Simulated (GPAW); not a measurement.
Here is a GPAW 26.7.0 calculation.

The input run.py:

```python
from ase.dft.bandgap import bandgap
from ase.io import read, write
from ase.units import GPa
from gpaw import GPAW, PW

atoms = read('POSCAR')

calc = GPAW(mode=PW(600),
            xc='PBE',
            kpts={'size': (9, 9, 5), 'gamma': True},
            occupations={'name': 'methfessel-paxton', 'order': 0, 'width': 0.03},
            nbands=24,
            convergence={'density': 1e-05, 'energy': 1e-05},
            maxiter=150,
            txt='gpaw.txt')
atoms.calc = calc
energy = atoms.get_potential_energy()
forces = atoms.get_forces()
stress = atoms.get_stress()
calc.write('gs.gpw')
write('result.traj', atoms)
print(f'Energy: {energy:.6f} eV')
print('Forces (eV/A):')
print(forces.round(4))
print('Stress (GPa):', (stress / GPa).round(3))
print('Fermi level:', round(calc.get_fermi_level(), 4), 'eV')
print(f'Gap: {bandgap(calc)[0]:.4f} eV, direct: {bandgap(calc, direct=True)[0]:.4f} eV')
```

POSCAR

```
TiS2
1.0
    3.4120000000      0.0000000000      0.0000000000
   -1.7060000000      2.9548786777      0.0000000000
    0.0000000000      0.0000000000      5.6950000000
Ti S
1 2
Direct
    0.0000000000      0.0000000000      0.0000000000
    0.6666666667      0.3333333333      0.7500000000
    0.3333333333      0.6666666667      0.2500000000
```

Potentials or basis: GPAW PAW data sets (gpaw-data 1.2.1), pw.

The run is started by

```bash
$ OMP_NUM_THREADS=1 python run.py
```

Problem. Estimate the largest force.

Solution. 0.097 eV/Å.

Problem. Predict the pressure.

Solution. 0.4 GPa.

Problem. Predict the band gap on the k mesh.

Solution. None (metal or under the smearing width).

Stress tensor (GPa, compression positive):
```
0.04 0.00 0.00
0.00 0.04 0.00
0.00 0.00 1.11
```

Run time: the PBE single point behind this (3 atoms in its input) needed 39 s of wall time on one thread of Arm Neoverse V1. The host was shared with other jobs, which can slow a run.
